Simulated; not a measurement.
# WO3 (P6/mmm) from LDA to hybrids

All numbers come from a plane-wave code. No magnetic order and no zero-point or thermal motion.

The cell is WO3 (started from an entry of an open crystallographic database); cell and atoms were relaxed with r2SCAN. It is hexagonal, P6/mmm (No. 191); a = 7.382 Å, c = 3.797 Å in the conventional setting, 14.93 Å³ an atom. Around W lie 6 O at 1.90 Å; around O lie 2 W at 1.90 Å.

```
CELL_PARAMETERS angstrom
7.38188 0.00000 0.00000
-3.69094 6.39290 0.00000
0.00000 0.00000 3.79686
ATOMIC_POSITIONS crystal
W 0.50000 0.00000 0.00000
W 0.50000 0.50000 0.00000
W 0.00000 0.50000 0.00000
O 0.50000 0.00000 0.50000
O 0.50000 0.50000 0.50000
O 0.00000 0.50000 0.50000
O 0.21424 0.42849 0.00000
O 0.78576 0.21424 0.00000
O 0.57151 0.78576 0.00000
O 0.78576 0.57151 0.00000
O 0.21424 0.78576 0.00000
O 0.42849 0.21424 0.00000
```

Relaxed lattice by functional, symmetry kept:

| functional | k mesh | a (Å) | c (Å) | volume (Å³/atom) |
| --- | --- | --- | --- | --- |
| PBE | 6×6×6 | 7.442 | 3.826 | 15.29 |
| r2SCAN | 6×6×6 | 7.382 | 3.797 | 14.93 |
| PBEsol | 6×6×6 | 7.389 | 3.800 | 14.97 |
| LDA | 6×6×6 | 7.347 | 3.777 | 14.71 |

Band edges at fixed r2SCAN geometry:

| level | k mesh | gap (eV) | kind | edges | least direct gap (eV) | rough cost |
| --- | --- | --- | --- | --- | --- | --- |
| LDA | 6×6×6 | 0.57 | indirect | A → Γ | 1.33 | 50 core-seconds |
| PBE | 6×6×6 | 0.69 | indirect | A → Γ | 1.44 | 90 core-seconds |
| PBE+SOC | 6×6×6 | 0.62 | indirect | A → Γ | 1.42 | 7 core-minutes |
| r2SCAN | 6×6×6 | 0.97 | indirect | A → Γ | 1.75 | 90 core-seconds |
| r2SCANh | 3×3×4 | 1.63 | indirect | A → Γ | 2.42 | 13 core-minutes |
| HSE06 | 3×3×4 | 1.74 | indirect | A → Γ | 2.52 | 10 core-minutes |
| DDH-PBE0 | 3×3×4 | 1.59 | indirect | A → Γ | 2.36 | 40 core-minutes |
| PBE0 | 3×3×4 | 2.46 | indirect | A → Γ | 3.23 | 10 core-minutes |

PBE, PBE+SOC: smearing of 0.02 eV; the others have fixed occupations.
Wave cutoffs: 420 eV, 500 eV (r2SCAN, r2SCANh).
Costs come from shared machines and give only the order; PBE's includes the band path. The runs had 4 threads of Arm Neoverse N1 (shared host).

The HSE06 gap is indirect, 1.74 eV (A to Γ), below the direct gap of 2.52 eV at M. Spin-orbit coupling changes the PBE gap by -0.07 eV, to 0.62 eV.

r2SCAN covers 27 % of the step from PBE to HSE06, while HSE06 needs about 7 times r2SCAN's cost (on a coarser mesh). For gaps to 0.1 eV, spin-orbit coupling (up to 0.07 eV here) is at the margin. All these functionals give a gap of the same kind, indirect.

Only the levels marked +SOC include spin-orbit coupling.

The meshes of the hybrids are coarse, so their gaps aren't converged to the digits shown.
